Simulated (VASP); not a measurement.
# Si: RPA energy, by functional

Si, Fd-3m (no. 227), 2 atoms in the cell.

| Functional | RPA correlation energy, extrapolated (eV) | Correlation energy at the largest cutoff (eV) | Total energy with exact exchange and no correlation (eV) | Total energy in the RPA (eV) | Time (s) |
|---|---|---|---|---|---|
| PBE | -12.661 | -12.166 | -18.140 | -30.800 | 17 |
| PBEsol | -12.736 | -12.246 | -18.108 | -30.844 | 16 |

Limits: The cell's absolute correlation energy isn't converged; only differences at like settings carry meaning.

## Input of the first row

INCAR.step1:
```
SYSTEM = Si
  ISMEAR = 0
  SIGMA = 0.05
  EDIFF = 1E-8
  PREC = Accurate
  LASPH = .TRUE.
  LREAL = .FALSE.
  LCHARG = .FALSE.
  ENCUT = 250
  GGA = PE
  LWAVE = .TRUE.
  ALGO = Normal
```

INCAR.step2, as INCAR.step1 but for:
```
- LWAVE = .TRUE.
- ALGO = Normal
+ ALGO = Eigenval
+ NELM = 1
+ LWAVE = .FALSE.
+ PRECFOCK = Fast
+ LHFCALC = .TRUE.
+ AEXX = 1.0
+ ALDAC = 0.0
+ AGGAC = 0.0
+ HFRCUT = -1
```

INCAR.step3:
```
SYSTEM = Si
  ISMEAR = 0
  SIGMA = 0.05
  EDIFF = 1E-8
  PREC = Accurate
  LASPH = .TRUE.
  LREAL = .FALSE.
  LCHARG = .FALSE.
  ENCUT = 250
  GGA = PE
  ALGO = Exact
  NELM = 1
  NBANDS = 375
  LWAVE = .TRUE.
  LOPTICS = .TRUE.
```

INCAR.step4:
```
SYSTEM = Si
  ISMEAR = 0
  SIGMA = 0.05
  EDIFF = 1E-8
  PREC = Accurate
  LASPH = .TRUE.
  LREAL = .FALSE.
  LCHARG = .FALSE.
  ENCUT = 250
  GGA = PE
  ALGO = ACFDT
  NOMEGA = 12
  NBANDS = 376
  LWAVE = .FALSE.
  PRECFOCK = Fast
```

KPOINTS:
```
k-points
0
Gamma
  3 3 3
```

POSCAR:
```
Si
1.0
    0.0000000000      2.7218511865      2.7218511865
    2.7218511865      0.0000000000      2.7218511865
    2.7218511865      2.7218511865      0.0000000000
Si
2
Direct
    0.5000000000      0.5000000000      0.5000000000
    0.7500000000      0.7500000000      0.7500000000
```

Commands (each step's output is kept before the next begins):
```
cat potpaw_PBE.64/Si_GW/POTCAR > POTCAR
cp INCAR.step1 INCAR
mpirun -np 4 vasp_std > vasp.out
cp INCAR.step2 INCAR
mpirun -np 4 vasp_std > vasp.out
cp INCAR.step3 INCAR
mpirun -np 4 vasp_std > vasp.out
cp INCAR.step4 INCAR
mpirun -np 4 vasp_std > vasp.out
```

Changes of the last row against the first:
```
(steps 1 and 3 and 4)
- GGA = PE
+ GGA = PS
```

VASP 6.6.1 took 17 s on 4 cores (Intel Xeon Platinum 8375C @ 2.90GHz (Ice Lake)), a shared host.
